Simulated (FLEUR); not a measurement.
# CaF2 (Fluorite) (Fm-3m) in FLEUR: notebook, part 2 of 2

FLEUR MaX-R8.1 (later development tree). Earlier steps stand in the parts before.

### 6 Equation of state, SCAN, 14.12 Å³/atom (volume scaled by 1.04)

Changes to inp.xml since step 5:

```diff
@@ -27,3 +27,3 @@
       <xi:include xmlns:xi="http://www.w3.org/2001/XInclude" href="sym.xml"> </xi:include>
-      <bulkLattice scale="1.0000000000">
+      <bulkLattice scale="1.0131594038">
          <bravaisMatrix>
```

Potentials or basis: all-electron, FLAPW.

Launch:

```sh
$ inpgen -f crystal.txt -profile fastHighL
$ # inp.xml edited to the form shown
$ fleur_MPI
```

It took 53 s on 1 thread of Arm Neoverse V1, shared host; peak memory 0.08 GiB.

Results (log left out):

- Free energy: -23969.3477 eV
- Band gap on the k mesh: 7.80 eV, indirect (least direct gap 8.05 eV)
- Valence electrons inside the program's atomic spheres: Ca 7.96; F 6.61 (radii Ca 2.27, F 1.74 bohr)

Caveat: the meta-GGA is that of a development version, with a GGA for the radial functions and cores and without core tails.

### 7 Equation of state, SCAN, 14.39 Å³/atom (volume scaled by 1.06)

Changes to inp.xml since step 6:

```diff
@@ -27,3 +27,3 @@
       <xi:include xmlns:xi="http://www.w3.org/2001/XInclude" href="sym.xml"> </xi:include>
-      <bulkLattice scale="1.0131594038">
+      <bulkLattice scale="1.0196128224">
          <bravaisMatrix>
```

Launch:

```sh
$ inpgen -f crystal.txt -profile fastHighL
$ # inp.xml edited to the form shown
$ fleur_MPI
```

Run time: 49 s. Hardware: 1 thread of Arm Neoverse V1, shared host; peak memory 0.08 GiB.

Results (log left out):

- Free energy: -23969.3197 eV
- Band gap on the k mesh: 7.70 eV, indirect (least direct gap 7.95 eV)
- Valence electrons inside the program's atomic spheres: Ca 7.95; F 6.61 (radii Ca 2.27, F 1.74 bohr)

Caveat: the meta-GGA is that of a development version, with a GGA for the radial functions and cores and without core tails.

### 8 Equation of state, SCAN

This step only gathers the single runs of the series.

Results:

- Equilibrium volume: 13.31 Å³/atom (rough: see the caveat)
- Bulk modulus: 86 GPa (rough)

Energy against volume, from the lowest point:
```csv
volume (Å³/atom),energy (meV/atom)
12.764,4.84
13.036,0.00
13.579,0.02
14.122,10.87
14.394,20.21
```

Caveat: the fit is doubtful: noisy points or a state that changes with volume; the meta-GGA is that of a development version, with a GGA for the radial functions and cores and without core tails.
